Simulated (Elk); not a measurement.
TbAs under changes of volume

One of the cells (25.187 Å³/atom); the others are scaled copies at fixed shape and fractional positions:

```
Tb As
1.0
     0.00000    2.93129    2.93129
     2.93129    0.00000    2.93129
     2.93129    2.93129    0.00000
Tb As
1 1
Direct
  0.50000 0.50000 0.50000
  0.00000 0.00000 0.00000
```

- Program: Elk 11.2.3 (patched build)
- Functional: PBE
- Potentials or basis: APW+lo converged
- rgkmax: 10
- k mesh: 8 × 8 × 8
- Occupations: fermi-dirac, width 0.05 eV
- Spin: collinear spin, ferromagnetic start
- Seed fields in the spheres: [6.0, 0.0] a.u.

```tsv
volume (Å³/atom)	energy over the lowest point (meV/atom)	moment (μB per cell)
23.211	?	?
23.705	18.49	5.97
24.199	7.55	5.97
25.187	0.00	5.96
25.681	2.54	5.95
26.175	8.62	5.94
```

Task: What does the run at 23.211 Å³/atom give?

Result: Energy over the lowest point 34.92 meV/atom; moment 5.97 μB per cell.

Worked out: A Birch-Murnaghan fit of order 3 (a polynomial in V^(-2/3)) to the other rows has its minimum at 25.12 Å³/atom with B0 = V·E''(V) = 67 GPa and B' = 4.3. It gives 34.97 meV/atom at 23.211 Å³/atom, against the run's 34.92. A straight line through the other rows of the moment, of slope -0.0122 μB per Å³/atom, extrapolates to 5.98 μB, against the run's 5.97.

Energies are extrapolated to zero smearing.

Caveats: no other magnetic states were tried; the magnetic or orbital state may not be the lowest; without U or exact exchange the f levels are misplaced, which can close gaps and shift moments and volumes; some core charge leaks from the spheres.

Run times: 6 timed runs behind this (PBE equation of state; inputs of 2 atoms) needed 1.7 to 1.9 min of wall time each (median 1.8 min), on 4 threads of Arm Neoverse V2. Launch command: `OMP_NUM_THREADS=4 elk`. The hosts were shared, so the times are rough.
